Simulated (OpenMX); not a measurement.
# ZnS (Wurtzite-4H) (P6_3mc) in OpenMX: reference runs

Reference runs on ZnS (Wurtzite-4H): the cell as given and a disturbed copy.

Program: OpenMX 3.8.5. These are calculated values, not measurements. Logs are shortened: lines on timing, memory, paths and dates and some standing lists are left out, and cuts for length are marked.

## (1) The structure

It takes space group P6_3mc (No. 186, hexagonal). Conventional cell: a = 3.823 Å, b = 3.823 Å, c = 12.520 Å, α = 90.00°, β = 90.00°, γ = 120.00°. Zn (site symmetry 3m) is surrounded by 4 S at 2.34 to 2.35 Å. Zn (site symmetry 3m) is surrounded by 4 S at 2.34 to 2.35 Å. Around S (site symmetry 3m) lie 4 Zn at 2.34 to 2.35 Å. S (site symmetry 3m) has 4 Zn at 2.34 to 2.35 Å as nearest neighbours.

## (2) Single point, PBE

The input, ZnS.dat:

```
System.CurrrentDirectory             ./
System.Name                          ZnS
DATA.PATH                            ./DFT_DATA13
level.of.stdout                      1
level.of.fileout                     0
Species.Number                       2
<Definition.of.Atomic.Species
  Zn  Zn6.0H-s3p2d2          Zn_PBE13H
  S   S7.0-s2p2d1f1          S_PBE13
Definition.of.Atomic.Species>

Atoms.Number                         8
Atoms.SpeciesAndCoordinates.Unit     FRAC
<Atoms.SpeciesAndCoordinates
    1  Zn    0.6666666667    0.3333333333    0.7500000000  10.000 10.000
    2  Zn    0.3333333333    0.6666666667    0.2500000000  10.000 10.000
    3  Zn    0.0000000000    0.0000000000    0.5000000000  10.000 10.000
    4  Zn    0.0000000000    0.0000000000    0.0000000000  10.000 10.000
    5  S     0.6666666667    0.3333333333    0.9375000000   3.000  3.000
    6  S     0.3333333333    0.6666666667    0.4375000000   3.000  3.000
    7  S     0.0000000000    0.0000000000    0.6875000000   3.000  3.000
    8  S     0.0000000000    0.0000000000    0.1875000000   3.000  3.000
Atoms.SpeciesAndCoordinates>

Atoms.UnitVectors.Unit               Ang
<Atoms.UnitVectors
     3.8227000000    0.0000000000    0.0000000000
    -1.9113500000    3.3105553110    0.0000000000
     0.0000000000    0.0000000000   12.5200000000
Atoms.UnitVectors>

scf.XcType                           GGA-PBE
scf.SpinPolarization                 off
scf.ElectronicTemperature            580.226
scf.energycutoff                     500.0
scf.maxIter                          100
scf.EigenvalueSolver                 band
scf.Kgrid                            9 9 3
scf.Mixing.Type                      rmm-diisk
scf.Init.Mixing.Weight               0.05
scf.Min.Mixing.Weight                0.001
scf.Max.Mixing.Weight                0.3
scf.Mixing.History                   25
scf.Mixing.StartPulay                8
scf.criterion                        1.0e-8
scf.stress.tensor                    on
MD.Type                              nomd
```

Potentials or basis: OpenMX 2013 PBE set, Zn6.0H-s3p2d2, S7.0-s2p2d1f1, grid cutoff 500 Ry.

Command:

```bash
> openmx ZnS.dat -nt 1 > ZnS.std
```

ZnS.out:

```text
Required cutoff energy (Ryd) for 3D-grids = 500.0000
      Used cutoff energy (Ryd) for 3D-grids = 510.6524, 510.6524, 497.6362
  Num. of grids of a-, b-, and c-axes = 45, 45, 168

  Num.Grid1.    45
  Num.Grid2.    45
  Num.Grid3.   168

  Cell_Volume =   1069.231884606512 (Bohr^3)
  GridVol     =      0.003142950866 (Bohr^3)
  Cell vectors (bohr) of the grid cell (gtv)
    gtv_a =  0.160530123034,  0.000000000000,  0.000000000000
    gtv_b = -0.080265061517,  0.139023164618,  0.000000000000
    gtv_c =  0.000000000000,  0.000000000000,  0.140829579625
    |gtv_a| =  0.160530123034
    |gtv_b| =  0.160530123033
    |gtv_c| =  0.140829579625

***********************************************************

***********************************************************
                  SCF history at MD= 1
***********************************************************

   SCF=   1  NormRD=  1.000000000000  Uele= -138.212981593279
   SCF=   2  NormRD=  2.678385672529  Uele= -138.719360369583
   SCF=   3  NormRD=  2.653253083446  Uele= -138.758099774914
   SCF=   4  NormRD=  1.515250436243  Uele= -140.641600112699
   SCF=   5  NormRD=  0.974186787194  Uele= -141.398906922234
   SCF=   6  NormRD=  0.668291282398  Uele= -141.718369623876
   SCF=   7  NormRD=  0.473130364948  Uele= -141.858313971361
   SCF=   8  NormRD=  0.339916425948  Uele= -141.923440465076
   SCF=   9  NormRD=  0.030100088429  Uele= -141.989044347807
   SCF=  10  NormRD=  0.007920871250  Uele= -142.035591013563
   SCF=  11  NormRD=  0.002062897041  Uele= -142.023772413465
   SCF=  12  NormRD=  0.000723881828  Uele= -142.024655711409
   SCF=  13  NormRD=  0.000097590233  Uele= -142.024666728841
   SCF=  14  NormRD=  0.000010913085  Uele= -142.024667061779
   SCF=  15  NormRD=  0.000003200573  Uele= -142.024666419624
   SCF=  16  NormRD=  0.000000821396  Uele= -142.024666001869
   SCF=  17  NormRD=  0.000000292180  Uele= -142.024665922395
   SCF=  18  NormRD=  0.000000009999  Uele= -142.024665869856
   SCF=  19  NormRD=  0.000000001404  Uele= -142.024665862956

***********************************************************
        Total energy (Hartree) at MD = 1
***********************************************************

  Uele.       -142.024665862956

  Ukin.        487.554255431479
  UH0.       -4651.394650987197
  UH1.           0.060443758076
  Una.        -379.890309549959
  Unl.        -124.806468077297
  Uxc0.        -50.927090202525
  Uxc1.        -50.927090202525
  Ucore.      3836.708192111621
  Uhub.          0.000000000000
  Ucs.           0.000000000000
  Uzs.           0.000000000000
  Uzo.           0.000000000000
  Uef.           0.000000000000
  UvdW           0.000000000000
  Utot.       -933.622717718328

  Note:
[... 19 lines left out ...]
  (see also PRB 72, 045121(2005) for the energy contributions)

  Chemical potential (Hartree)      -0.151367187500

***********************************************************
           Eigenvalues (Hartree) of SCF KS-eq.
***********************************************************

   Chemical Potential (Hatree) =  -0.15136718750000
   Number of States            = 103.99999999999990
   Eigenvalues
              Up-spin           Down-spin

   kloop=0
   k1=  -0.44444 k2=  -0.44445 k3=  -0.33333

    1   -4.79444391534350  -4.79444391534350
    2   -4.79444353534303  -4.79444353534303
    3   -4.79406567013086  -4.79406567013086
    4   -4.79406518647006  -4.79406518647006
    5   -3.11059715458320  -3.11059715458320
    6   -3.11059597451547  -3.11059597451547
[... 113 lines left out ...]
   57   -0.00178011084128  -0.00178011084128
   58    0.01900043967259   0.01900043967259
   [... 98 higher levels ...]

   [... 119 further k-points ...]

   kloop=121
   k1=   0.00000 k2=  -0.00000 k3=   0.00000

    1   -4.79436723353653  -4.79436723353653
    2   -4.79435801314283  -4.79435801314283
    3   -4.79398036005694  -4.79398036005694
    4   -4.79397102328288  -4.79397102328288
    5   -3.11066878107555  -3.11066878107555
    6   -3.11065895043370  -3.11065895043370
[... 50 lines left out ...]
   57    0.03698211961066   0.03698211961066
   58    0.03706695321535   0.03706695321535
   [... 98 higher levels ...]

***********************************************************
                   Mulliken populations
***********************************************************

  Total spin moment (muB)   0.000000000

                    Up spin      Down spin     Sum           Diff
      1   Zn      9.875766996  9.875766996  19.751533991   0.000000000
      2   Zn      9.875766996  9.875766996  19.751533991   0.000000000
      3   Zn      9.877064871  9.877064871  19.754129741   0.000000000
      4   Zn      9.877064871  9.877064871  19.754129741   0.000000000
      5    S      3.124640737  3.124640737   6.249281474   0.000000000
      6    S      3.124640737  3.124640737   6.249281474   0.000000000
      7    S      3.122527397  3.122527397   6.245054793   0.000000000
      8    S      3.122527397  3.122527397   6.245054793   0.000000000

 Sum of MulP: up   =    52.00000 down          =    52.00000
              total=   104.00000 ideal(neutral)=   104.00000

  Decomposed Mulliken populations

    1   Zn          Up spin      Down spin     Sum           Diff
            multiple
  s           0    0.999620815  0.999620815   1.999241631   0.000000000
   sum over m      0.999620815  0.999620815   1.999241631   0.000000000
  s           1    0.369268479  0.369268479   0.738536959   0.000000000
   sum over m      0.369268479  0.369268479   0.738536959   0.000000000
  s           2   -0.004061252 -0.004061252  -0.008122505   0.000000000
   sum over m     -0.004061252 -0.004061252  -0.008122505   0.000000000
   sum over m+mul  1.364828042  1.364828042   2.729656085   0.000000000
  px          0    0.999619956  0.999619956   1.999239913   0.000000000
  py          0    0.999630730  0.999630730   1.999261459   0.000000000
  pz          0    0.999655427  0.999655427   1.999310855   0.000000000
   sum over m      2.998906113  2.998906113   5.997812227   0.000000000
  px          1    0.159601473  0.159601473   0.319202946   0.000000000
  py          1    0.159726212  0.159726212   0.319452424   0.000000000
  pz          1    0.158104840  0.158104840   0.316209680   0.000000000
   sum over m      0.477432525  0.477432525   0.954865050   0.000000000
   sum over m+mul  3.476338638  3.476338638   6.952677277   0.000000000
  d3z^2-r^2   0    0.987347395  0.987347395   1.974694790   0.000000000
  dx^2-y^2    0    0.988401652  0.988401652   1.976803305   0.000000000
  dxy         0    0.988453484  0.988453484   1.976906967   0.000000000
  dxz         0    0.989739154  0.989739154   1.979478309   0.000000000
  dyz         0    0.989739717  0.989739717   1.979479434   0.000000000
   sum over m      4.943681402  4.943681402   9.887362805   0.000000000
  d3z^2-r^2   1    0.018941032  0.018941032   0.037882064   0.000000000
  dx^2-y^2    1    0.017688964  0.017688964   0.035377928   0.000000000
  dxy         1    0.017714590  0.017714590   0.035429181   0.000000000
  dxz         1    0.018285689  0.018285689   0.036571378   0.000000000
  dyz         1    0.018288637  0.018288637   0.036577274   0.000000000
   sum over m      0.090918913  0.090918913   0.181837826   0.000000000
   sum over m+mul  5.034600315  5.034600315  10.069200630   0.000000000

    2   Zn          Up spin      Down spin     Sum           Diff
            multiple
  s           0    0.999620815  0.999620815   1.999241631   0.000000000
   sum over m      0.999620815  0.999620815   1.999241631   0.000000000
  s           1    0.369268479  0.369268479   0.738536959   0.000000000
   sum over m      0.369268479  0.369268479   0.738536959   0.000000000
  s           2   -0.004061252 -0.004061252  -0.008122505   0.000000000
   sum over m     -0.004061252 -0.004061252  -0.008122505   0.000000000
   sum over m+mul  1.364828042  1.364828042   2.729656085   0.000000000
  px          0    0.999619956  0.999619956   1.999239913   0.000000000
  py          0    0.999630730  0.999630730   1.999261459   0.000000000
  pz          0    0.999655427  0.999655427   1.999310855   0.000000000
   sum over m      2.998906113  2.998906113   5.997812227   0.000000000
  px          1    0.159601473  0.159601473   0.319202946   0.000000000
  py          1    0.159726212  0.159726212   0.319452424   0.000000000
  pz          1    0.158104840  0.158104840   0.316209680   0.000000000
   sum over m      0.477432525  0.477432525   0.954865050   0.000000000
   sum over m+mul  3.476338638  3.476338638   6.952677277   0.000000000
  d3z^2-r^2   0    0.987347395  0.987347395   1.974694790   0.000000000
  dx^2-y^2    0    0.988401652  0.988401652   1.976803305   0.000000000
  dxy         0    0.988453484  0.988453484   1.976906967   0.000000000
  dxz         0    0.989739154  0.989739154   1.979478309   0.000000000
  dyz         0    0.989739717  0.989739717   1.979479434   0.000000000
   sum over m      4.943681402  4.943681402   9.887362805   0.000000000
[... 171 lines left out ...]
    8    S          Up spin      Down spin     Sum           Diff
            multiple
  s           0    0.905404601  0.905404601   1.810809202   0.000000000
   sum over m      0.905404601  0.905404601   1.810809202   0.000000000
  s           1   -0.004078852 -0.004078852  -0.008157705   0.000000000
   sum over m     -0.004078852 -0.004078852  -0.008157705   0.000000000
   sum over m+mul  0.901325749  0.901325749   1.802651498   0.000000000
  px          0    0.739247084  0.739247084   1.478494167   0.000000000
  py          0    0.739203248  0.739203248   1.478406496   0.000000000
  pz          0    0.738032711  0.738032711   1.476065422   0.000000000
   sum over m      2.216483043  2.216483043   4.432966086   0.000000000
  px          1   -0.004092483 -0.004092483  -0.008184966   0.000000000
  py          1   -0.004103351 -0.004103351  -0.008206701   0.000000000
  pz          1   -0.005211991 -0.005211991  -0.010423983   0.000000000
   sum over m     -0.013407825 -0.013407825  -0.026815650   0.000000000
   sum over m+mul  2.203075218  2.203075218   4.406150436   0.000000000
  d3z^2-r^2   0    0.012625592  0.012625592   0.025251185   0.000000000
  dx^2-y^2    0    0.011269102  0.011269102   0.022538205   0.000000000
  dxy         0    0.011266572  0.011266572   0.022533145   0.000000000
  dxz         0    0.010135640  0.010135640   0.020271280   0.000000000
  dyz         0    0.010136718  0.010136718   0.020273435   0.000000000
   sum over m      0.055433625  0.055433625   0.110867250   0.000000000
   sum over m+mul  0.055433625  0.055433625   0.110867250   0.000000000
  f5z^2-3r^2  0   -0.001114598 -0.001114598  -0.002229197   0.000000000
  f5xz^2-xr^2 0   -0.011341658 -0.011341658  -0.022683317   0.000000000
  f5yz^2-yr^2 0   -0.011357582 -0.011357582  -0.022715163   0.000000000
  fzx^2-zy^2  0   -0.000102206 -0.000102206  -0.000204411   0.000000000
  fxyz        0   -0.000103770 -0.000103770  -0.000207540   0.000000000
  fx^3-3*xy^2 0   -0.014426056 -0.014426056  -0.028852112   0.000000000
  f3yx^2-y^3  0    0.001138675  0.001138675   0.002277350   0.000000000
   sum over m     -0.037307195 -0.037307195  -0.074614390   0.000000000
   sum over m+mul -0.037307195 -0.037307195  -0.074614390   0.000000000

***********************************************************
       xyz-coordinates (Ang) and forces (Hartree/Bohr)
***********************************************************

<coordinates.forces
  8
    1    Zn     1.91135   1.10352   9.39000  -0.000126291893  0.000036107316  0.000313171869
    2    Zn    -0.00000   2.20704   3.13000   0.000126292434 -0.000036107302  0.000313171873
    3    Zn     0.00000   0.00000   6.26000  -0.000137911052  0.000042698394  0.000171182868
    4    Zn     0.00000   0.00000   0.00000   0.000137911465 -0.000042698260  0.000171182880
    5     S     1.91135   1.10352  11.73750  -0.000141203212  0.000044855485  0.000133280724
    6     S    -0.00000   2.20704   5.47750   0.000141202685 -0.000044855499  0.000133280715
    7     S     0.00000   0.00000   8.60750   0.000136788702 -0.000042055532 -0.000573694464
    8     S     0.00000   0.00000   2.34750  -0.000136789143  0.000042055399 -0.000573694462
coordinates.forces>

***********************************************************
       Fractional coordinates of the final structure
***********************************************************

     1     Zn     0.66666666670000   0.33333333330000   0.75000000000000
     2     Zn     0.33333333330000   0.66666666670000   0.25000000000000
     3     Zn     0.00000000000000   0.00000000000000   0.50000000000000
     4     Zn     0.00000000000000   0.00000000000000   0.00000000000000
     5      S     0.66666666670000   0.33333333330000   0.93750000000000
     6      S     0.33333333330000   0.66666666670000   0.43750000000000
     7      S     0.00000000000000   0.00000000000000   0.68750000000000
     8      S     0.00000000000000   0.00000000000000   0.18750000000000
```

Run time: 6.1 min. Hardware: 1 thread of Arm Neoverse V2, shared host; peak memory 1.9 GiB.

What came out:

```yaml
Free_energy: -25405.1684 eV
Pressure: 4.5 GPa
Largest_force: 0.030 eV/Å
Band_gap_on_the_k_mesh: 2.36 eV, direct
Mulliken_charges: Zn +0.25; S -0.25 e
```

Forces on the atoms (eV/Å):
```
Zn  -0.006  0.002  0.016
Zn   0.006 -0.002  0.016
Zn  -0.007  0.002  0.009
Zn   0.007 -0.002  0.009
S   -0.007  0.002  0.007
S    0.007 -0.002  0.007
S    0.007 -0.002 -0.030
S   -0.007  0.002 -0.030
```

Levels at points of the mesh, in eV from the valence-band top:
| k point | band 49 | band 50 | band 51 | band 52 | band 53 | band 54 | band 55 | band 56 |
| --- | --- | --- | --- | --- | --- | --- | --- | --- |
| (0.00, 0.00, 0.00) | -0.45 | -0.04 | 0.00 | 0.00 | 2.36 | 3.36 | 3.54 | 3.80 |

Caveat: Mulliken charges move with the basis; an odd mesh through Γ misses points on the zone boundary, where band edges often lie; the basis of atomic orbitals isn't converged, which shifts pressures, moduli and gaps.

(Part 1 of 2 ends here.)
